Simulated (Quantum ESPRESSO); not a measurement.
CuTe2: equation of state with PBE

The system is CuTe2.

```xyz
3
Lattice="3.9938 0.0000 0.0000 -1.9969 3.4587 0.0000 0.0000 0.0000 5.1243" Properties=species:S:1:pos:R:3 pbc="T T T"
Te    1.9969    1.1529    3.7236
Te    0.0000    2.3058    1.4007
Cu    0.0000    0.0000    0.0000
```

The cell comes from a database or a generator and needn't be the stable form of this composition.

```json
{
 "Program": "Quantum ESPRESSO 7.5",
 "Task": "equation of state",
 "Functional": "PBE",
 "Potentials or basis": "SSSP 1.3 efficiency PBE",
 "Cutoff": "748 eV",
 "Density cutoff": "5987 eV",
 "k mesh": "8 × 8 × 5",
 "Occupations": "fermi-dirac, width 0.05 eV",
 "Spin": "no spin polarisation"
}
```

```yaml
Equilibrium_volume: 24.05 Å³/atom
Bulk_modulus_at_fixed_shape_and_positions: 68 GPa
Pressure_derivative_of_the_bulk_modulus: 5.0
```

Energy against volume, from the lowest point:
```csv
volume (Å³/atom),energy (meV/atom)
22.179,36.05
22.651,19.33
23.122,8.15
23.594,1.89
24.066,0.00
24.538,2.00
25.010,7.46
```

All runs of the series together: 5.9 min on 1 thread of Arm Neoverse V1, on a shared host.

Caveat: the cell was scaled at fixed shape and fractional positions, which overstates the stiffness of a crystal with free parameters, most of all of layers and chains. The run has no spin-orbit coupling, so splittings on Te are missing.
